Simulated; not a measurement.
Runs of the program on NbRu. Symmetry: P4/mmm, No. 123, tetragonal system. Conventional cell: a = 3.000 Å, b = 3.000 Å, c = 3.380 Å, α = 90.00°, β = 90.00°, γ = 90.00°. Ru (site symmetry 4/mmm) is surrounded by 8 Nb at 2.71 Å and 4 Ru at 3.00 Å. Around Nb (site symmetry 4/mmm) lie 8 Ru at 2.71 Å and 4 Nb at 3.00 Å.

```tsv
task	level	cell	k mesh	cutoff (eV)	points for each segment of the path	gap on the mesh (eV)	pressure (GPa)	relaxed volume (Å³/atom)
band structure	r2SCAN	as given	9 × 9 × 8	500	14	none	(a)	-
relaxation of cell and atoms	RPBE	relaxed	9 × 9 × 8	420	-	none	0.0	16.23
relaxation of cell and atoms	revPBE	relaxed	9 × 9 × 8	420	-	none	0.0	16.16
band structure	BLYP	as given	9 × 9 × 8	420	14	none	23.0	-
phonons	LDA	as given	7 × 7 × 6	420	-	none	-	-
```

Alike in all rows: potentials or basis built-in PAW; no spin polarisation; smearing fermi-dirac 0.05 eV.

Problem. Fill in the values left out.

Solution. (a) 9.8.

Caveats: the PAW data sets come from PBE, with cores solved anew for the run's functional, which leaves a small shift of forces and pressure; the plane-wave basis is chosen anew once the cell has moved, so the energies of steps on either side of that aren't comparable (some runs); so large a pressure means that the cell lies far from this level's equilibrium, or that cutoff or potentials fall short (some runs).

A k mesh can miss the band edges, and the runs leave out spin-orbit coupling on Nb, Ru.

A gap of «none» marks a metal or a gap under the smearing width.

Runs at the PBE level aren't shown here.

Wall-clock times: BLYP band structure (2 atoms), 4.7 s; r2SCAN band structure (2 atoms), 9.9 s; LDA phonon run, 16 s; revPBE cell relaxation (2 atoms), 16 s; RPBE cell relaxation (2 atoms), 23 s. They ran on 2 threads of Intel Xeon at 2.5 GHz (Skylake/Cascade Lake). The times give a sense of scale, and aren't a controlled comparison. The hosts were shared, so the times are rough. The program was a development build.
